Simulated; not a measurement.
# A sheet of SnS under strain

A free-standing layer, 4 atoms in a cell of 4.054 × 4.381 Å at 90° (Pmn2_1), 2.95 Å between its outer nuclei. The program: PBE+D3(BJ), PAW, 420 eV, 8×6×1 mesh. It is strained by x per cent equally along both axes, atoms relaxed; y is the tensile stress along x per length. The small cell can't ripple, as a free sheet would under compression.

| x (%) | y (N/m) |
| --- | --- |
| -4.0 | -1.50 |
| -2.0 | -0.65 |
| 0.0 | 0.00 |
| 2.0 | ? |
| 4.0 | 2.23 |
| 7.0 | 3.04 |

Task: Fit y = c1 x + c2 x² to the other rows, give the stiffness, and predict the missing row.

Result: Least squares on the rows shown. y = 0.4161 x + 0.006369 x². The stiffness C11 + C12 is 100 c1 = 42 N/m. With a term in x³ added, the coefficient of x becomes 0.5217, 25 % more, which shows how far this figure hangs on the form. At x = 2.0 the fit asked for gives 0.86 N/m. The run gave 1.23 N/m, so the fit is 0.37 N/m too low, within twice the rms miss on the fitted rows (0.26 N/m): the form describes this series only roughly.

Wall-clock times, where recorded: PBE+D3(BJ) relaxation (5 runs, 4 atoms), 77 s to 1.7 min each on 2 threads of Arm Neoverse V1; PBE+D3(BJ) cell relaxation (2 runs, 4 to 8 atoms), 1.7 to 1.9 min each on 2 threads of AMD EPYC 7R43 (Zen 3). Each time covers all that its run computed. The hosts were shared, and the program was a development build.
